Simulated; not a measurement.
Runs of the program on LaSe. It takes space group Fm-3m (No. 225, cubic). The conventional cell has a = 6.060 Å, b = 6.060 Å, c = 6.060 Å, α = 90.00°, β = 90.00°, γ = 90.00°. La (site symmetry m-3m) has 6 Se at 3.03 Å as nearest neighbours. Se (site symmetry m-3m) is surrounded by 6 La at 3.03 Å.

| task | level | cell | k mesh | cutoff (eV) | smearing | basis error allowed | mesh quality | gap on the mesh (eV) | pressure (GPa) | relaxed volume (Å³/atom) |
| --- | --- | --- | --- | --- | --- | --- | --- | --- | --- | --- |
| single point | PBE | as given | 8 × 8 × 8 | 173 | gaussian 0.019 eV | 0.001 eV/atom | not flagged | none | 1.7 | - |
| single point | PBE | as given | 8 × 8 × 8 | 173 | gaussian 0.1 eV | 0.001 eV/atom | not flagged | none | 1.7 | - |
| relaxation of cell and atoms | RPBE | relaxed | 8 × 8 × 8 | - | fermi-dirac 0.05 eV | 0.001 eV/atom | not flagged | - | 0.0 | (b) |
| single point | PBE | as given | 3 × 3 × 3 | 158 | fermi-dirac 0.04 eV | 0.002 eV/atom | coarse | none | 2.3 | - |
| relaxation of cell and atoms | BLYP+D4 | relaxed | 8 × 8 × 8 | - | fermi-dirac 0.05 eV | 0.001 eV/atom | not flagged | - | 0.0 | 28.41 |
| elastic constants | PBEsol | as given | 6 × 6 × 6 | 186 | fermi-dirac 0.05 eV | 0.001 eV/atom | coarse | none | -1.5 | - |
| relaxation of cell and atoms | PBEsol+D3(BJ) | relaxed | 8 × 8 × 8 | - | fermi-dirac 0.05 eV | 0.001 eV/atom | not flagged | - | 0.0 | 26.31 |
| relaxation of cell and atoms | PBEsol | relaxed | 8 × 8 × 8 | - | fermi-dirac 0.05 eV | 0.001 eV/atom | not flagged | - | 0.0 | 27.29 |
| single point | PBE | strain = 0.0 | 8 × 8 × 8 | 173 | fermi-dirac 0.05 eV | 0.001 eV/atom | not flagged | none | 1.7 | - |
| relaxation of cell and atoms | revPBE | relaxed | 8 × 8 × 8 | - | fermi-dirac 0.05 eV | 0.001 eV/atom | not flagged | - | 0.0 | (a) |
| single point | PBE | as given | 3 × 3 × 3 | 145 | fermi-dirac 0.03 eV | 0.004 eV/atom | coarse | none | 2.3 | - |
| elastic constants | PBE | as given | 6 × 6 × 6 | 186 | fermi-dirac 0.05 eV | 0.001 eV/atom | coarse | none | 1.6 | - |

Alike in all rows: potentials or basis all-electron LAPW, scalar-relativistic; no spin polarisation.

**Question.** Estimate the missing entries.

**Answer.** (a) 29.01; (b) 29.24.

Caveats: some runs use coarse meshes; the k mesh is thin for a metal, which can move the energy by tens of meV per atom (some runs); a metal's response needs a denser mesh (some runs); elastic constants of metals need much finer meshes, so these are rough (some runs).

A k mesh can miss the band edges, and the runs leave out spin-orbit coupling on La, Se.

A gap of «none» marks a metal or a gap under the smearing width.

Run times: 12 timed runs behind this (inputs of 2 atoms) took 1.5 to 29 s of wall time each (median 14 s), on 2 threads of Arm Neoverse V1. Among them: PBE single point (5 runs), 1.5 to 5 s each; BLYP+D4 cell relaxation, 13 s; revPBE cell relaxation, 16 s; RPBE cell relaxation, 17 s; PBE elastic-constant run, 27 s; PBEsol elastic-constant run, 29 s. Launch command: `dft run input.yaml --threads 2 --pin off --max-ram 6144MiB --backend cpu --events-out ev --progress --plain --runs-dir out`. This isn't a like-for-like benchmark. The hosts were shared, and the program was a development build.
